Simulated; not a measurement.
Ta2N:

```
Ta N
1.0
     3.11286    0.00000    0.00000
    -1.55643    2.69582    0.00000
     0.00000    0.00000    4.86984
Ta N
2 1
Direct
  0.33333 0.66667 0.25471
  0.66667 0.33333 0.74529
  0.00000 0.00000 0.00000
```

The cell comes from a database or a generator and needn't be the stable form of this composition.

Base run:

```yaml
Program: an electronic-structure code
Functional: r2SCAN
Potentials_or_basis: all-electron LAPW, scalar-relativistic
Cutoff: 337 eV
Density_cutoff: 1347 eV
Basis_error_allowed: 0.002 eV/atom
k_mesh: 10 × 10 × 6
Occupations: fermi-dirac, width 0.05 eV
Spin: no spin polarisation
```

Its results: pressure -5.2 GPa; largest force 0.105 eV/Å.

Task: After a change of settings the same cell gave: pressure -9.1 GPa; largest force 0.295 eV/Å. Which change was it?
A. functional from r2SCAN to PBE; basis error allowed from 0.002 eV/atom to 0.001 eV/atom
B. functional from r2SCAN to PBE
C. functional from r2SCAN to LDA
D. functional from r2SCAN to PBEsol; potentials or basis from all-electron LAPW, scalar-relativistic to all-electron PAW datasets made for the crystal

Result: D.

Not every run made on this cell is shown here.

Time and hardware: 7 timed runs behind this (inputs of 3 atoms) took 17 to 47 s of wall time each (median 43 s), on 2 threads of various Arm Neoverse and Intel Xeon processors. Of these: PBEsol single point, 17 s; r2SCAN band structure, 47 s. This isn't a like-for-like benchmark. The hosts were shared with other jobs. The program was a development build.
